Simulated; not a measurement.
# SiO2: response to strain, part 2 of 2

SiO2 is deformed so: equal xy, yz and zx engineering shear strains of +3 %. What stress and forces result, by LAPW, PAW and all-electron datasets made for the crystal?

DFT PBE; a database cell (COD). «Crystal datasets» are all-electron PAW datasets made for this crystal. The steps go on from the part before.

### 5 Datasets made for this crystal

The input, input.yaml:

```yaml
crystal:
  lattice:
    - [-2.28227925, 2.39459925, 3.744]
    - [2.39459925, -2.28227925, 3.744]
    - [2.35350075, 2.35350075, -3.6727785]
  atoms:
    - { symbol: Si, position: [0.0, 0.0, 0.0] }
    - { symbol: Si, position: [0.75, 0.25, 0.5] }
    - { symbol: O, position: [0.99838, 0.625, 0.87338] }
    - { symbol: O, position: [0.375, 0.24838, 0.37338] }
    - { symbol: O, position: [0.75162, 0.125, 0.12662] }
    - { symbol: O, position: [0.875, 0.00162, 0.62662] }
kpoints:
  mp_grid: { grid: [7, 7, 7] }
scf:
  occupations: { method: fermi_dirac, width: 0.03 }
hamiltonian:
  xc: pbe
  pseudopotentials: { kind: all_electron, datasets: crystal }
output:
  forces: true
  stress: true
  eigenvalues: true
  efg: { contact_densities: true }
```

Command:

```sh
dft run input.yaml --threads 2 --pin off --max-ram 6144MiB --backend cpu --events-out ev --progress --plain --runs-dir out
```

What it wrote:

```text
hamiltonian.pseudopotentials.datasets: crystal makes datasets for this crystal and solves the spheres of its atoms anew in each pass: cutoff 580.0 eV, the density's 2320.0 eV; for an error of 0.50 meV an atom under PBE, 3.0 meV for the cell; an energy difference from a run of another recipe may be off by several times the error for the cell, under r2SCAN by more, where some 0.1 meV an atom stays at smaller errors; O in spheres of 0.836 Å, 6 of its electrons in bands; Si in spheres of 0.757 Å, 4 of its electrons in bands, 8 on its site; only band paths and densities of states list, in semicore columns, the levels of the semicore shells that are solved separately: 2s of Si, 2p of Si
Engine: dft
Pseudopotentials: kind: all_electron
Pseudopotential: Si, paw, valence charge 12, recommended cutoff 580 eV (normal), Koelling and Harmon's equation, gaussian nucleus
Pseudopotential: O, paw, valence charge 6, recommended cutoff 580 eV (normal), Koelling and Harmon's equation, gaussian nucleus
Functional definition: PBE
  parameter kappa = 0.804
  parameter beta = 0.06672455060314922
  exchange = pbe_x(kappa = kappa, mu = beta*pi^2/3)
  correlation = pbe_c(beta = beta)
Crystal: 6 atoms, lattice volume = 84.350 Å³
Basis set: ecut = 580 eV, 2671 PW (Γ), exchange–correlation on 80×80×80 points (8 copies of the dense FFT grid, shifted against one another)
Bands: 22, of which v1, the nominal top of the filled ones, is band 16 counted from 1 (15 counted from 0)
Symmetry: 2 space group operations
Space group: Cc (ITA 9), of the structure as read, at distance tolerance 4.4e-5 Å
k-points: 100 of 343 (time reversal used)
Non-local potential: Si, projectors of the file, l = 0: 1, l = 1: 1
Non-local potential: O, projectors of the file, l = 0: 1, l = 1: 1
PAW form: soft (Blöchl's): semilocal exchange-correlation on the pseudo side does not see the compensation charge
PAW one-centre angular grid: Si, 110 points (default); XC on its mesh's 1803 points in the sphere
PAW one-centre angular grid: O, 110 points (default); XC on its mesh's 1885 points in the sphere
Initial density: superposition of atomic densities (neutral atoms: chi_scale 0, normalization atom)
Initial wavefunctions: pseudopotential atomic-orbital guess
Functional: x = pbe(κ = 0.804, μ = 0.2195149727645171), c = pbe(β = 0.06672455060314922)
iter 1 solved again at ethr=6.70e-2 eV; its pass at ethr=1.00e-1 eV (dr2=2.14e1 eV) is discarded
SCF iter   1: F=—  HF=-23990.645898 eV  |F-HF|=—  |Δ(HF+E_count)|=         —  Δρ=1.70e-1  dr2=2.09e1  ethr=6.70e-2  ⟨swp⟩=2.0  Hψ=12855  notcnv=0
preconditioner: auto → none  [insulator: Δε(μ)=7.880 eV  Ē_g=18.471 eV  σ=0.030 eV  W_gap=1.00  n_scr=14 (ndim 8)  ℏωp=22.9 eV  f_vac=0.090  D(μ)=0.00/eV (n_scr^D=0)  ε∞_Penn≈2.5]
SCF iter   2: F=—  HF=-23985.338542 eV  |F-HF|=—  |Δ(HF+E_count)|=    5.31e0  Δρ=8.24e-2  dr2=2.48e0  ethr=6.53e-2  ⟨swp⟩=3.4  Hψ=6468  notcnv=0  defer=1
iter 3 solved again at ethr=5.43e-4 eV; its pass at ethr=7.74e-3 eV (dr2=1.74e-1 eV) is discarded
SCF iter   3: F=—  HF=-23984.678696 eV  |F-HF|=—  |Δ(HF+E_count)|=   6.60e-1  Δρ=2.08e-2  dr2=1.73e-1  ethr=5.43e-4  ⟨swp⟩=3.0  Hψ=10415  notcnv=0  defer=38
SCF iter   4: F=—  HF=-23984.708114 eV  |F-HF|=—  |Δ(HF+E_count)|=   2.94e-2  Δρ=5.27e-3  dr2=1.82e-2  ethr=5.42e-4  ⟨swp⟩=4.1  Hψ=5110  notcnv=0  defer=22
SCF iter   5: F=—  HF=-23984.705285 eV  |F-HF|=—  |Δ(HF+E_count)|=   2.83e-3  Δρ=9.86e-4  dr2=6.16e-4  ethr=5.68e-5  ⟨swp⟩=4.3  Hψ=6559  notcnv=0  defer=32
SCF iter   6: F=—  HF=-23984.705248 eV  |F-HF|=—  |Δ(HF+E_count)|=   3.69e-5  Δρ=4.35e-4  dr2=7.60e-5  ethr=1.93e-6  ⟨swp⟩=3.2  Hψ=5726  notcnv=0  defer=15
SCF iter   7: F=—  HF=-23984.705317 eV  |F-HF|=—  |Δ(HF+E_count)|=   6.88e-5  Δρ=1.08e-4  dr2=5.82e-6  ethr=2.38e-7  ⟨swp⟩=3.1  Hψ=5308  notcnv=0  defer=11
SCF iter   8: F=—  HF=-23984.705350 eV  |F-HF|=—  |Δ(HF+E_count)|=   3.30e-5  Δρ=4.53e-5  dr2=1.25e-6  ethr=1.82e-8  ⟨swp⟩=3.1  Hψ=5190  notcnv=0  defer=5
SCF iter   9: F=-23984.705350 eV  HF=-23984.705350 eV  |F-HF|=5.30e-8  |Δ(HF+E_count)|=   3.08e-7  Δρ=9.99e-6  dr2=6.58e-8  ethr=3.89e-9  ⟨swp⟩=3.1  Hψ=4175  notcnv=0  defer=4
SCF 1 converged in 9 iterations: F = -23984.705346 eV  dr2 = 6.58e-8
  Residual-converged pass: ⟨swp⟩=4.0  Hψ=6288  notcnv=0  max |occ|·‖R‖ = 6.5e-6 eV (tolerance 6.7e-6 eV)  dr2=5.55e-8  dr2_onsite=2.99e-8  max |Δocc| = 0.0e0
SCF converged after 9 iterations
Free energy (F): -23984.705346 eV
Harris-Foulkes:  -23984.705346 eV  (|F-HF|=5.30e-8)
Internal energy: -23984.705346 eV  (E = F + TS)
E sigma→0 (E₀):  -23984.705346 eV
Past the cutoff: the bands carry plane waves up to 1.75 times it, of which those up to 1.5 times it add -0.000094 eV an atom, each by itself; the spheres take 0.000115 eV an atom off the energy for waves past 1.75 times it
By the cutoff:   a pressure is off by up to 0.006 GPa (1.2 times the spheres' own share and the shells' term, over an atom's volume, and 0.004 GPa: a bound that held against runs at twice the plane waves)
Past the cutoffs: a stress includes -0.0016 GPa for waves and charges beyond them, in addition to the slope of what the spheres take
In the spheres:  the bands' charges fall short by 5.2e-7 e at most (sound up to 1e-3), those of shells solved beside the bands by 2.0e-7 e (sound up to 5e-4)
Fermi energy:    4.858674 eV
--- Per-component energies (eV) ---
  The terms above E_closure are by the made datasets' own strengths, without shells solved beside the bands.
--- Forces (eV/Å), atoms counted from 1 ---
  atom   1  Si    -0.17715010     1.39902088     0.60084099
  atom   2  Si     1.39902088    -0.17715010     0.60084099
  atom   3  O     -0.85629158    -0.15087364    -0.68526795
  atom   4  O     -0.15087364    -0.85629158    -0.68526795
  atom   5  O      0.27709129    -0.49182749     0.08441568
  atom   6  O     -0.49182749     0.27709129     0.08441568
  max |Σ_I F_I| component: 3.06e-5 eV/Å
--- Stress (GPa, compression-positive) ---
        4.614600      -3.147598      -5.353938
       -3.147598       4.614600      -5.353938
       -5.353938      -5.353938       2.628224
  P = ⅓ Tr σ = 3.9525 GPa (39.525 kbar)
  It holds what live shells' own plane waves past their cutoff add
--- PAW observables at the nuclei: V_zz in 10²¹ V/m², potentials from the cell's mean, atoms counted from 1 ---
  atom   1  Si V_zz =    +1.107591   η = 0.8544   by run symmetry: allowed
            electrostatic potential = -1353.914772 V   contact ρ = 12810.580576 e/Å³
  atom   2  Si V_zz =    +1.107591   η = 0.8544   by run symmetry: allowed
            electrostatic potential = -1353.914772 V   contact ρ = 12810.580577 e/Å³
  atom   3  O  V_zz =    +9.350031   η = 0.2942   by run symmetry: allowed
            electrostatic potential = -618.199142 V   contact ρ = 2154.516620 e/Å³
  atom   4  O  V_zz =    +9.350031   η = 0.2942   by run symmetry: allowed
            electrostatic potential = -618.199142 V   contact ρ = 2154.516623 e/Å³
  atom   5  O  V_zz =    +8.049197   η = 0.3539   by run symmetry: allowed
            electrostatic potential = -618.136402 V   contact ρ = 2154.456220 e/Å³
  atom   6  O  V_zz =    +8.049197   η = 0.3539   by run symmetry: allowed
            electrostatic potential = -618.136403 V   contact ρ = 2154.456220 e/Å³
--- Band table (eV; the first three rows and the last of 100) ---
  k-point 0: bands = ["-17.3250", "-15.3687", "-15.0981", "-14.9819", "-6.9785", "-3.4695", "-3.4520", "-3.1662", "-0.6867", "-0.2243", "0.3310", "0.5140", "0.5250", "0.7997", "1.7593", "1.8397", "7.8110", "10.5113", "12.8440", "13.1821"]
  k-point 1: bands = ["-17.2382", "-15.4538", "-15.1104", "-15.0361", "-6.7888", "-3.6709", "-3.3552", "-3.0402", "-0.7647", "-0.1519", "0.0801", "0.3871", "0.5386", "0.9258", "1.7311", "1.8024", "8.2845", "10.8304", "12.3081", "13.1123"]
  k-point 2: bands = ["-16.9889", "-15.7382", "-15.1377", "-15.1147", "-6.2733", "-4.1304", "-3.1092", "-2.8556", "-0.9216", "-0.3573", "-0.0479", "0.0854", "0.6563", "1.1301", "1.6651", "1.6944", "9.4375", "11.6037", "11.8189", "12.4890"]
  k-point 99: bands = ["-16.4835", "-16.3403", "-15.1831", "-15.1105", "-5.0850", "-4.8559", "-2.9015", "-2.8098", "-0.7936", "-0.5157", "-0.3077", "0.1080", "0.3236", "0.5388", "1.6287", "1.6977", "10.8578", "10.9689", "11.3790", "11.5780"]
```

It took 29 s on 2 threads of Intel Xeon 6975P-C (Granite Rapids), shared host; peak memory 1.7 GiB.

This run gives: pressure 3.95 GPa; gap on the k mesh 5.97 eV (an odd mesh misses the zone boundary); largest force 1.533 eV/Å; Vzz Si1 1.11 (η = 0.85), O3 9.35 (η = 0.29), O5 8.05 (η = 0.35) (10²¹ V/m²).

### 6 Side by side

Stress (GPa, compression positive):

```csv
method,xx,yy,zz,yz,xz,xy
LAPW,4.61,4.61,2.63,-5.35,-5.35,-3.15
PAW,4.62,4.62,2.65,-5.35,-5.35,-3.15
crystal datasets,4.61,4.61,2.63,-5.35,-5.35,-3.15
```

Forces (eV/Å):

```csv
atom,LAPW x,LAPW y,LAPW z,PAW x,PAW y,PAW z,crystal datasets x,crystal datasets y,crystal datasets z
Si1,-0.177,1.399,0.601,-0.175,1.394,0.601,-0.177,1.399,0.601
Si2,1.399,-0.177,0.601,1.394,-0.175,0.601,1.399,-0.177,0.601
O3,-0.856,-0.151,-0.685,-0.857,-0.149,-0.686,-0.856,-0.151,-0.685
O4,-0.151,-0.856,-0.685,-0.149,-0.857,-0.686,-0.151,-0.856,-0.685
O5,0.277,-0.491,0.084,0.278,-0.490,0.085,0.277,-0.492,0.084
O6,-0.491,0.277,0.084,-0.490,0.278,0.085,-0.492,0.277,0.084
```

| method | pressure (GPa) | gap on the k mesh (eV) | largest force (eV/Å) | Vzz Si1 (10²¹ V/m²) | Vzz O3 (10²¹ V/m²) | Vzz O5 (10²¹ V/m²) | SCF cycles, all passes |
| --- | --- | --- | --- | --- | --- | --- | --- |
| LAPW | 3.95 | 5.97 | 1.533 | – | – | – | 9 |
| PAW | 3.96 | 5.96 | 1.528 | 1.10 | 9.60 | 8.27 | 6 |
| crystal datasets | 3.95 | 5.97 | 1.533 | 1.11 | 9.35 | 8.05 | 9 |

### 7 Outcome

What follows sums up all 2 parts.

| quantity | value |
| --- | --- |
| pressure | LAPW 3.95, PAW 3.96, crystal datasets 3.95 GPa |
| largest shear or deviatoric stress (LAPW) | 5.35 GPa |

**Reading.** The largest part of the stress beyond the pressure is 5.35 GPa in size; the atoms are carried along and not relaxed. No run of the undeformed cell stands beside it, so the pressure holds what the given cell had before the change. PAW: stress within 0.02 GPa of LAPW, forces within 5 meV/Å. Crystal datasets: stress within 0.01 GPa of LAPW, forces within 1 meV/Å.
